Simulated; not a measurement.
**Structures of Sr2H3I: which is lowest?**

Plane-wave DFT with scalar-relativistic PAW potentials, cutoff 420 eV, Γ-centred meshes chosen by cell and gap, Gaussian smearing with energies taken to zero width. Every cell was relaxed (cell and atoms) in a run of its own, within the symmetry of its start. Functional: PBE.

Relaxed structures (starts from databases or built by putting these elements on another compound's sites):
A. P-3m1, 6 atoms in the computed cell, a = 4.246 Å, c = 7.716 Å; sites (symmetry × multiplicity) Sr 3m. × 2, H -3m. × 1 + 3m. × 2, I -3m. × 1; start: database
B. P-4m2, 6 atoms in the computed cell, a = 4.590 Å, c = 7.319 Å; sites (symmetry × multiplicity) Sr 2mm. × 2, H -4m2 × 1 + 2mm. × 2, I -4m2 × 1; start: built

**Question.** Rank them by energy. Could pressure change the order?

**Answer.**
| structure | group | E − E(lowest) (meV/atom) | V (Å³/atom) | gap on mesh (eV) |
| --- | --- | --- | --- | --- |
| A | P-3m1 | 0.0 | 20.08 | 2.09 |
| B | P-4m2 | 466 | 25.70 | 1.64 |

A is lowest, 466 meV/atom under B. The lowest is also the densest of these, so pressure wouldn't bring one of the others in at first order. Other structures may lie lower than all of these, and vibrations aren't counted.

Spin-orbit coupling is left out, which matters for the bands of heavy elements.

Cost: of two timed runs behind this (PBE cell relaxation; inputs of 6 atoms), the shorter took 13 s of wall time and the longer 44 s, on 1 to 2 threads of Intel Xeon Platinum 8124M (Skylake/Cascade Lake) or Intel Xeon Platinum 8259CL (Skylake/Cascade Lake). The hosts were shared with other jobs. The program was a development build.
